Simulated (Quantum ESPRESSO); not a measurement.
## Al3Cu2 in Quantum ESPRESSO: convergence with k mesh

Crystal: Al3Cu2.

```
Cu Al
1.0
     4.09195    0.00000    0.00000
    -2.04598    3.54373    0.00000
     0.00000    0.00000    4.99278
Cu Al
2 3
Cartesian
  2.0460 1.1812 0.8013
  0.0000 2.3625 4.1915
  2.0460 1.1812 3.2457
  0.0000 2.3625 1.7471
  0.0000 0.0000 0.0000
```

The cell comes from a database or a generator and needn't be the stable form of this composition.

```yaml
Program: Quantum ESPRESSO 7.5
Task: single point
Functional: PBEsol
Potentials_or_basis: PseudoDojo 0.4.1 SR PBEsol standard
Cutoff: 1252 eV
Density_cutoff: 5007 eV
k_mesh: 1 × 1 × 1
Occupations: gaussian, width 0.05 eV
Spin: no spin polarisation
```

These are the settings of the first run; the series varies k mesh, with any setting tied to it.

Hardware: 1 thread of Arm Neoverse V1, on a shared host.

| k mesh | energy less the tightest run, at zero smearing (meV/atom) | largest force (eV/Å) | SCF cycles | CPU time (s) | peak memory (GiB) |
| --- | --- | --- | --- | --- | --- |
| 1 × 1 × 1 | 2142.05 | 0.867 | 13 | 6.6 | 0.1 |
| 2 × 2 × 2 | 296.08 | 0.357 | 12 | 21 | 0.11 |
| 3 × 3 × 2 | 104.42 | 0.070 | 12 | 28 | 0.12 |
| 4 × 4 × 3 | 31.52 | 0.193 | 14 | 50 | 0.13 |
| 5 × 5 × 4 | 2.06 | 0.062 | 12 | 82 | 0.16 |
| 6 × 6 × 4 | 5.51 | 0.116 | 12 | 110 | 0.18 |
| 7 × 7 × 5 | 2.55 | 0.126 | 12 | 160 | 0.21 |
| 8 × 8 × 6 | 0.02 | 0.107 | 13 | 260 | 0.28 |
| 10 × 10 × 7 | 0.00 | 0.118 | 13 | 420 | 0.39 |

Against the tightest run, the energy stays within 1 meV/atom from 8 × 8 × 6 on. Not settled before the last step: the largest force (to 0.005 eV/Å). Meshes of other sizes hit other points, so gaps and Fermi surfaces needn't settle smoothly. The tightest run that finished is the yardstick and may itself not be fully converged.
